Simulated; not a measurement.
**Re: band structure with r2SCAN**

The system is Re.

```xyz
2
Lattice="2.7608 0.0000 0.0000 -1.3804 2.3909 0.0000 0.0000 0.0000 4.4582" Properties=species:S:1:pos:R:3 pbc="T T T"
Re    1.3804    0.7970    3.3436
Re    0.0000    1.5939    1.1145
```

* Program: an electronic-structure code
* Task: band structure
* Functional: r2SCAN
* Potentials or basis: all-electron LAPW, scalar-relativistic
* Cutoff: 281 eV (chosen from the basis error)
* Basis error allowed: 0.001 eV/atom
* k mesh: 11 × 11 × 6
* Occupations: fermi-dirac, width 0.05 eV
* Spin: no spin polarisation

```
Pressure                : -0.4 GPa
Band gap along the path : none (metal or under the smearing width)
```

Stress tensor (GPa, compression positive):
```
-0.75  0.00  0.00
 0.00 -0.75  0.00
 0.00  0.00  0.35
```

Levels at the corners of the path, in eV from the Fermi level:
| point | band 35 | band 36 | band 37 | band 38 | band 39 | band 40 | band 41 | band 42 | band 43 | band 44 |
| --- | --- | --- | --- | --- | --- | --- | --- | --- | --- | --- |
| Γ | -1.63 | -1.61 | -1.61 | -0.75 | -0.75 | 0.22 | 0.22 | 0.51 | 3.54 | 3.54 |
| M | -5.49 | -1.98 | -1.89 | -1.45 | -0.62 | 4.15 | 4.58 | 4.71 | 6.31 | 7.35 |
| K | -4.26 | -3.56 | -2.23 | -2.23 | -0.05 | 3.18 | 3.18 | 3.69 | 6.90 | 6.90 |
| Γ | -1.63 | -1.61 | -1.61 | -0.75 | -0.75 | 0.22 | 0.22 | 0.51 | 3.54 | 3.54 |
| A | -2.51 | -2.51 | -1.75 | -1.75 | -1.75 | -1.75 | 2.69 | 2.69 | 2.69 | 2.69 |
| L | -4.28 | -4.28 | 0.43 | 0.43 | 0.87 | 0.87 | 4.48 | 4.48 | 4.96 | 4.96 |
| H | -3.92 | -3.92 | -2.29 | -2.29 | 0.07 | 0.07 | 3.51 | 3.51 | 9.92 | 9.92 |
| A | -2.51 | -2.51 | -1.75 | -1.75 | -1.75 | -1.75 | 2.69 | 2.69 | 2.69 | 2.69 |

Run time: 36 s on 1 thread of Arm Neoverse V2, on a shared host, peak memory 0.51 GiB.

Caveat: spin-orbit coupling is left out, which moves the levels of the heavy elements.
